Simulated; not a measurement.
## AlPd: strain energy, fitted

AlPd, Pm-3m, a = 3.043 Å. The structure is a Materials Project entry; whether it is the stable form wasn't checked. The program: PBEsol, PAW, 420 eV, Γ-centred 14×14×14 mesh on 2 atoms, Gaussian smearing 0.10 eV; no spin polarisation. Series: uniaxial strain along c, with a, b and atoms relaxed; x is the strain in per cent. y is the free energy over the unstrained cell, V0 = 14.083 Å³/atom.

| x (%) | y (meV/atom) |
| --- | --- |
| -4.5 | 7.90 |
| -3.0 | 3.53 |
| -1.5 | 0.87 |
| 0.0 | 0.00 |
| 1.5 | 0.98 |
| 3.0 | ? |
| 4.5 | 6.43 |

**Question.** Fit y = c2 x² + c3 x³ to the other rows, turn c2 into a modulus, and predict the missing energy.

**Answer.** Least squares on the rows shown. y = 0.3557 x² − 0.008207 x³. In eV per unit strain² c2 is 3.557; this is Young's modulus along the axis (E = ½ Y V0 ε²): 2 × 3.557 × 160.2 / (14.083) = 81 GPa. With a term in x⁴ added, the coefficient of x² becomes 0.3894, 9 % more, which shows how far this figure hangs on the form. At x = 3.0 the fit asked for gives 2.98 meV/atom. The run gave 3.26 meV/atom, so the fit is 0.28 meV/atom too low, 3.5 % of the span of the series, against an rms of 0.11 meV/atom on the fitted rows. With a term in x⁴ added, a fit to the same known rows predicts 3.15 meV/atom, which recovers part of the miss; the known rows don't hold the rest.

Wall time of the runs with 2 atoms in the input, where recorded: PBEsol single point, 1.6 s; PBEsol cell relaxation (6 runs), 14 to 16 s each. They ran on one thread (processor not recorded). Launch command: `dft run input.yaml --threads 1 --pin off --max-ram 1331MiB --backend cpu --events-out ev --progress --plain --runs-dir out`. Each time covers all that its run computed. The program was a development build.
